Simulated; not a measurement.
# RbCl: equation of state

One table from this session's results is given with a row withheld; the runs are named, their logs left out.

Computed with an electronic-structure code (DFT LDA, scalar-relativistic, unless a step's input says otherwise).

## The starting structure

Symmetry: Pm-3m, No. 221, cubic system. The conventional cell has a = 3.742 Å, b = 3.742 Å, c = 3.742 Å, α = 90.00°, β = 90.00°, γ = 90.00°. Rb (site symmetry m-3m) has 8 Cl at 3.24 Å as nearest neighbours. Cl (site symmetry m-3m) has 8 Rb at 3.24 Å as nearest neighbours.

Structure file:

```cif
data_structure
_symmetry_space_group_name_H-M 'P 1'
_symmetry_Int_Tables_number 1
_cell_length_a 3.7420
_cell_length_b 3.7420
_cell_length_c 3.7420
_cell_angle_alpha 90.000
_cell_angle_beta 90.000
_cell_angle_gamma 90.000
_cell_volume 52.40
loop_
_atom_site_label
_atom_site_type_symbol
_atom_site_fract_x
_atom_site_fract_y
_atom_site_fract_z
_atom_site_occupancy
Rb1 Rb 0.00000 0.00000 0.00000 1
Cl1 Cl 0.50000 0.50000 0.50000 1
```

Atoms are numbered in the order of the input: Rb1, Cl2.

The first run:

input.yaml reads:

```yaml
crystal:
  lattice:
    - [3.6914262329, 0.0, 0.0]
    - [0.0, 3.6914262329, 0.0]
    - [0.0, 0.0, 3.6914262329]
  atoms:
    - { symbol: Rb, position: [0.0, 0.0, 0.0] }
    - { symbol: Cl, position: [0.5, 0.5, 0.5] }
kpoints:
  mp_grid: { grid: [7, 7, 7] }
  band_path:
    path:
      - [0.0, 0.0, 0.0]
      - [0.0, 0.5, 0.0]
      - [0.5, 0.5, 0.0]
      - [0.0, 0.0, 0.0]
      - [0.5, 0.5, 0.5]
      - [0.0, 0.5, 0.0]
      - [0.5, 0.5, 0.5]
      - [0.5, 0.5, 0.0]
    npoints: 5
scf:
  occupations: { method: fermi_dirac, width: 0.02 }
hamiltonian:
  xc: lda
  pseudopotentials: { kind: all_electron, lapw: { basis_error: 0.00025 } }
output:
  forces: true
  stress: true
  eigenvalues: true
```

On the command line:

```sh
$ dft run input.yaml --threads 1 --pin off --max-ram 3072MiB --backend cpu --events-out ev --progress --plain --runs-dir out
```

Steps of the session up to this table: Volume × 0.96, LAPW; Volume × 0.96, PAW; Volume × 0.96, crystal datasets; Volume × 0.99, LAPW; Volume × 0.99, PAW; Volume × 0.99, crystal datasets; Volume × 1.02, LAPW; Volume × 1.02, PAW; Volume × 1.02, crystal datasets; Volume × 1.06, LAPW; Volume × 1.06, PAW; Volume × 1.06, crystal datasets.

One table of the session follows, with a row left open; its other results are not shown here.

It belongs to the step «Fits». 

| method | volume (Å³/atom) | pressure (GPa) | gap on the k mesh (eV) |
| --- | --- | --- | --- |
| LAPW | 25.151 | 2.44 | 5.57 |
| LAPW | 25.937 | 1.33 | 5.39 |
| LAPW | 26.723 | 0.41 | 5.21 |
| LAPW | 27.771 | -0.60 | 5.00 |
| PAW | 25.151 | 2.44 | 5.57 |
| PAW | 25.937 | 1.33 | 5.38 |
| PAW | 26.723 | 0.40 | 5.21 |
| PAW | 27.771 | ? | ? |
| crystal datasets | 25.151 | 2.44 | 5.57 |
| crystal datasets | 25.937 | 1.33 | 5.39 |
| crystal datasets | 26.723 | 0.41 | 5.21 |
| crystal datasets | 27.771 | -0.60 | 5.00 |

**Question.** Estimate the row for PAW, 27.771.

The run gave: pressure (GPa): -0.61; gap on the k mesh (eV): 5.00. In the column «pressure (GPa)» it is the lowest.

Caveats from the session: Warnings in the runs' records: gradients without spin orbit, crystal datasets made.

Cost: 12 timed runs behind this (inputs of 2 atoms) took 2.1 to 7.1 s of wall time each (median 2.4 s), on one thread of Arm Neoverse V1. The hosts were shared with other jobs. The program was a development build.
